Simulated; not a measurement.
This was printed by a script on the DFT code, driven from Python, for a comparison of functionals at one structure of NbRh3, space group Pm-3m. What did the script look like? Level of theory (first run): BLYP, PAW, cutoff 470 eV, 7×7×7 k-points, Methfessel-Paxton smearing of 0.1 eV. The script varies functional: blyp, lda, pbesol.

```cif
data_structure
_symmetry_space_group_name_H-M 'P 1'
_symmetry_Int_Tables_number 1
_cell_length_a 3.8650
_cell_length_b 3.8650
_cell_length_c 3.8650
_cell_angle_alpha 90.000
_cell_angle_beta 90.000
_cell_angle_gamma 90.000
_cell_volume 57.74
loop_
_atom_site_label
_atom_site_type_symbol
_atom_site_fract_x
_atom_site_fract_y
_atom_site_fract_z
_atom_site_occupancy
Nb1 Nb 0.00000 0.00000 0.00000 1
Rh1 Rh 0.00000 0.50000 0.50000 1
Rh2 Rh 0.50000 0.00000 0.50000 1
Rh3 Rh 0.50000 0.50000 0.00000 1
```

`python nbrh3.py` gives:
```text
functional,F/atom (eV),iterations,P (GPa),k-points
blyp,-5954.58256,7,17.49684,20
lda,-5820.17564,6,-9.75776,20
pbesol,-5878.46728,6,-4.21531,20
```

One script that gives this output:

`nbrh3.py`
```python
"""One structure of NbRh3 under several functionals."""

import csv
import warnings

import dft as az

warnings.simplefilter("ignore", az.DeckWarning)

xtal = (
    az.Lattice.cubic(3.865)
    .space_group(221)
    .atom("Nb", (0.0, 0.0, 0.0))
    .atom("Rh", (0.0, 0.5, 0.5))
)

model = xtal.calculation()
model = model.occupations("methfessel_paxton", width=0.1)
model = model.kpoints(7, 7, 7)
model = model.basis(470).stress()

rows = []
for value in ["blyp", "lda", "pbesol"]:
    data = model.functional(value).run(threads=1, backend="cpu").report
    rows.append((value, data["free_energy_ev"] / len(data["lattice"]["sites"]), data["n_iterations"], sum(data["stress_gpa"][i][i] for i in range(3)) / 3, data["n_kpoints"]))

with open("xc.csv", "w", newline="") as handle:
    writer = csv.writer(handle)
    writer.writerow(["functional", "F/atom (eV)", "iterations", "P (GPa)", "k-points"])
    writer.writerows([round(v, 5) if isinstance(v, float) else v for v in row] for row in rows)
print(open("xc.csv").read())
```

From lowest to highest: LDA (-9.8 GPa), PBEsol (-4.2 GPa) and BLYP (17.5 GPa). At a fixed cell a lower pressure usually means a smaller equilibrium volume, so LDA prefers the smallest cell and BLYP the largest.

Notes:
- Spin is left out of this run.
- BLYP can be off by several per cent in the lattices of metals, and by several GPa in the pressure at a fixed cell.
- The mesh is modest for a metal, so energies can be off by several to tens of meV an atom and pressures by half a GPa or more; differences at equal mesh fare better.
- Pressure is positive in compression.
- The starting cell is as deposited in a crystallographic database; the results hold for this polymorph, which needn't be the stable one.
- Total energies of different functionals can't be compared; pressures, moments and gaps at this one structure can.
- Hardware and time: 6.7 s on 1 thread of Arm Neoverse V2, with other jobs on the host, peak memory 0.41 GiB.
